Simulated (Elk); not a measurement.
The system is MgS (Niningerite).

```
S Mg
1.0
     0.00000    2.60165    2.60165
     2.60165    0.00000    2.60165
     2.60165    2.60165    0.00000
S Mg
1 1
Cartesian
  2.6016 2.6016 2.6016
  0.0000 0.0000 0.0000
```

Base run:

| Item | Value |
| --- | --- |
| Program | Elk 11.2.3 (patched build) |
| Functional | PBE |
| Potentials or basis | APW+lo |
| rgkmax | 8 |
| k mesh | 9 × 9 × 9 |
| Occupations | fermi-dirac, width 0.05 eV |
| Spin | no spin polarisation |

Its results: band gap on the k mesh 2.92 eV, indirect (least direct gap 3.72 eV).

Problem. The run is repeated on the same cell with these changes: functional from PBE to TB-mBJ; muffin-tin radii from S 2.2, Mg 2.2 bohr to Mg 2.2, S 2.2 bohr. What comes out?

Solution. Band gap on the k mesh 4.13 eV, indirect (least direct gap 5.22 eV).

Caveats: the mesh misses the band edges, which the band path finds closer together; this is a model potential without an energy functional, so only levels have meaning (some runs).

Not every run made on this cell is shown here.

Wall-clock times with 2 atoms in the input: PBE band structure, 8.6 s on 4 threads of Intel Xeon Platinum 8259CL (Skylake/Cascade Lake); TB-mBJ band structure, 33 s on 2 threads of Intel Xeon Platinum 8581C (Emerald Rapids). Each time covers all that its run computed. The hosts were shared with other jobs.
